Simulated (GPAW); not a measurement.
Something may be wrong with this GPAW 26.7.0 calculation of ZrO2.

The input run.py:

```python
import numpy as np
from ase.dft.bandgap import bandgap
from ase.io import write
from ase.spacegroup import crystal
from gpaw import GPAW, PW
from gpaw.response.df import DielectricFunction

# Zr 4e
# O 4e
# O 4e
atoms = crystal(['Zr', 'O', 'O'],
                basis=[[0.2762, 0.4603, 0.709],
                       [0.0694, 0.1685, 0.8463],
                       [0.449, 0.7441, 0.9792]],
                spacegroup=14, setting=1,  # P2_1/c
                cellpar=[5.1487, 5.2023, 5.3231, 90.0, 99.164, 90.0],
                primitive_cell=True)

calc = GPAW(mode=PW(600),
            xc='LDA',
            kpts={'size': (2, 2, 2), 'gamma': True},
            occupations={'name': 'fermi-dirac', 'width': 0.001},
            setups={'Zr': ':d,8.0'},
            nbands=82,
            convergence={'density': 1e-06},
            maxiter=75,
            txt='gpaw.txt')
atoms.calc = calc
energy = atoms.get_potential_energy()
calc.write('gs.gpw')
write('result.traj', atoms)
print(f'Energy: {energy:.6f} eV')
print('Fermi level:', round(calc.get_fermi_level(), 4), 'eV')
print(f'Gap: {bandgap(calc)[0]:.4f} eV, direct: {bandgap(calc, direct=True)[0]:.4f} eV')

dense = calc.fixed_density(kpts={'size': (4, 4, 4), 'gamma': True},
                           nbands=174, convergence={'bands': 168},
                           update_fermi_level=True, txt='dense.txt')
dense.write('dense.gpw', mode='all')

df = DielectricFunction('dense.gpw', frequencies=np.array([0.0]), hilbert=False, eta=0.001,
                        ecut=80, nbands=180, txt='df.txt')
for q_c in [[0.25, 0.25, 0.25], [0.5, 0.5, 0.5], [0.75, 0.75, 0.75], [0.0, 0.0, 0.25], [0.0, 0.0, 0.5], [0.0, 0.0, 0.75]]:
    e0, e = df.get_dielectric_function(xc='ALDA', q_c=q_c, filename=None)
    q = np.linalg.norm(2 * np.pi * np.array(q_c) @ atoms.cell.reciprocal())
    print(q_c, f'|q| = {q:.4f} 1/A: eps {e0[0].real:.4f} without, {e[0].real:.4f} with local fields')
```

Potentials or basis: the program's PAW data sets (release 1.2.1) made for this functional, pw.

Command:

```bash
$ OMP_NUM_THREADS=1 python run.py
```

gpaw.txt:

```text
__  _  _
 | _ |_)|_||  |
 |__||  | ||/\| - 26.7.0

Input parameters:
  mode=PW(ecut=600.0),
  convergence={'density': 1e-06},
  kpts=MonkhorstPack(size=(2, 2, 2), gamma=True),
  maxiter=75,
  nbands=82,
  occupations=Occupations(name='fermi-dirac', width=0.001),
  setups={'Zr': ':d,8.0'},
  xc=XC(name='LDA')

Diagonalizing LCAO Hamiltonian
Converting LCAO to pw mode

              O
                  Zr

       O   Zr  O    O

         O    O   Zr  O

           Zr
               O

Atoms  # Å, Bohr magnetons
|    | symbol |         x |        y |        z |    initial magnetic moments |
|----|--------|-----------|----------|----------|-----------------------------|
[... 156 lines left out ...]
|iter:   2| | -118.304520 | -0.68 | -0.76 |
|iter:   3| | -103.002510 | +0.14 | -0.82 |
|iter:   4| | -102.950350 | -1.56 | -1.40 |
|iter:   5| | -102.977020 | -2.15 | -1.67 |
|iter:   6| | -102.968481c| -2.76 | -2.15 |
|iter:   7| | -102.971953c| -3.84 | -2.68 |
|iter:   8| | -102.972299c| -4.82 | -3.31 |
|iter:   9| | -102.972447c| -5.63 | -3.73 |
|iter:  10| | -102.972451c| -7.02 | -4.43 |
|iter:  11| | -102.972451c| -7.47c| -4.96 |
|iter:  12| | -102.972451c| -7.96c| -5.72 |
|iter:  13| | -102.972451c| -8.28c| -6.25c|

Converged in 13 steps
Energy contributions relative to reference atoms: (reference = -407369.515329)

Energy contributions:
  Kinetic:          75.290033
  Coulomb:         -92.040310
  Zero:              1.838594
  External:          0.000000
  Xc:              -88.060768
  Entropy:          -0.000000
  Spinorbit:         0.000000
  ----------------------------
  Free energy:    -102.972451
  Extrapolated:   -102.972451

dipole moment: (0.000006, 0.000008, 0.000008)  # |e|*Ang

Fermi level: 8.009
Eigenvalues  # (at kpt = [0.000, 0.000, 0.000])
| band index |      eig [eV] | occ [0-2] |
|------------|---------------|-----------|
|          0 |       -42.234 |     2.000 |
|        ... |               |           |
|         40 |         5.577 |     2.000 |
|         41 |         6.019 |     2.000 |
|         42 |         6.043 |     2.000 |
|         43 |         6.294 |     2.000 |
|         44 |         6.581 |     2.000 |
|         45 |         6.631 |     2.000 |
[... 8 lines left out ...]
|         54 |        14.251 |     0.000 |
|         55 |        14.706 |     0.000 |
|        ... |               |           |
|         81 |        24.739 |     0.000 |

Gap: 5.152 eV
Transition (v -> c):
  (s=0, k=0, n=47, [0.00, 0.00, 0.00]) -> (s=0, k=0, n=48, [0.00, 0.00, 0.00])
No difference between direct/indirect transitions
```

**Question.** How did it end, and where is the flaw?

**Answer.** The run was cut off at its time limit. The input holds a flaw that was put in on purpose: more bands asked than the ground state holds.

Timing: the GPAW run behind this (12 atoms in its input) was stopped at its time limit after 2.5 min of wall time on one thread of Arm Neoverse V2. The host was shared, so the time is rough.
